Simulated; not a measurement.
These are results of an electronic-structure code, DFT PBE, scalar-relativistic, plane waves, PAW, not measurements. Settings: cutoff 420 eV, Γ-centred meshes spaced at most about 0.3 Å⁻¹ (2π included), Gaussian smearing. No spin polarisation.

Temperature and zero-point effects are left out.

**Question.** Which of these relaxed structures of TiS₂ is the lowest in energy?
A. Space group Pn-3m (No. 224), cubic, a = 5.246 Å. Around Ti lie 4 S at 2.27 Å; S has 2 Ti at 2.27 Å.
B. Space group P4/nmm (No. 129), tetragonal, a = 3.900 Å, c = 6.472 Å. Around Ti lie 5 S at 2.48–2.49 Å and 4 S at 2.90 Å; S on a site of symmetry -4m2 has 4 Ti at 2.49 Å, 4 S at 2.76 Å and 4 S at 3.13 Å; around S on a site of symmetry 4mm lie 1 Ti at 2.48 Å, 4 Ti at 2.90 Å and 8 S at 3.13–3.18 Å.

**Answer.** B. The other, A, lies 18 meV/atom higher. Forms: B P4/nmm; A anti-cuprite type, Pn-3m. Counting S atoms around Ti (those within 1.25 times the shortest such distance or 1.15 times the sum of covalent radii; a plus sign parts nearer from farther groups): B has Ti 5+4; A has Ti 4. Both come from invented guesses. The lowest form computed isn't among them: it has the cadmium iodide type, space group P-3m1 (No. 164), 22.1 Å³/atom, is reached from a cell as deposited in COD and lies 0.38 eV/atom below the best shown.

Cells relaxed within their symmetry can be saddle points. Some types were kept out of the candidates beforehand, so the set may lack a known form.
